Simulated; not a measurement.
Runs of the program on NiS. Symmetry: P6_3/mmc, No. 194, hexagonal system. The conventional cell has a = 3.425 Å, b = 3.425 Å, c = 5.340 Å, α = 90.00°, β = 90.00°, γ = 120.00°. Ni (site symmetry -3m) is surrounded by 6 S at 2.39 Å and 2 Ni at 2.67 Å. S (site symmetry -6m2) is surrounded by 6 Ni at 2.39 Å.

| task | level | cell | k mesh | cutoff (eV) | points for each segment of the path | mesh quality | gap on the mesh (eV) | pressure (GPa) | moment (μB) | relaxed volume (Å³/atom) |
| --- | --- | --- | --- | --- | --- | --- | --- | --- | --- | --- |
| relaxation of cell and atoms | BLYP+D4 | relaxed | 9 × 9 × 5 | 420 | - | not flagged | - | 0.0 | 0.00 | 13.47 |
| band structure | LDA | as given | 9 × 9 × 5 | 420 | 14 | not flagged | none | -12.5 | 0.00 | - |
| relaxation of cell and atoms | PBEsol+D3(BJ) | relaxed | 9 × 9 × 5 | 420 | - | not flagged | - | 0.0 | 0.00 | 12.41 |
| relaxation of cell and atoms | RPBE+D4 | relaxed | 9 × 9 × 5 | 420 | - | not flagged | - | 0.0 | 0.00 | 12.86 |
| relaxation of cell and atoms | revPBE | relaxed | 9 × 9 × 5 | 420 | - | not flagged | - | 0.0 | 0.00 | (b) |
| band structure | HSE03 | as given | 5 × 5 × 3 | 420 | 4 | coarse | (c) | 14.2 | (a) | - |
| band structure | r2SCAN0 | as given | 5 × 5 × 3 | 500 | 4 | coarse | 2.08 | 15.6 | 4.00 | - |

Alike in all rows: potentials or basis built-in PAW; spin collinear, ferromagnetic start; smearing fermi-dirac 0.05 eV.

Question: Estimate the missing entries.

Answer: (a) 3.99; (b) 13.66; (c) 0.24.

Caveats: some runs use coarse meshes; the PAW data sets come from PBE, with cores solved anew for the run's functional, which leaves a small shift of forces and pressure; the starting moments weren't kept (some runs); the plane-wave basis is chosen anew once the cell has moved, so the energies of steps on either side of that aren't comparable (some runs); the magnetic or orbital state may not be the lowest (some runs); the thresholds are loose for stress (some runs); so large a pressure means that the cell lies far from this level's equilibrium, or that cutoff or potentials fall short (some runs).

A gap of «none» marks a metal or a gap under the smearing width.

Runs at the PBE level aren't shown here.

Wall-clock times with 4 atoms in the input: LDA band structure, 33 s; BLYP+D4 cell relaxation, 57 s; revPBE cell relaxation, 66 s; PBEsol+D3(BJ) cell relaxation, 66 s; RPBE+D4 cell relaxation, 73 s; HSE03 band structure, 25 min; r2SCAN0 band structure, 36 min. They ran on 2 threads of Intel Xeon at 2.5 GHz (Skylake/Cascade Lake). Launch command: `dft run input.yaml --threads 2 --pin off --max-ram 5632MiB --backend cpu --events-out ev --progress --plain --runs-dir out`. Each time covers all that its run computed. The hosts were shared, so the times are rough. The program was a development build.
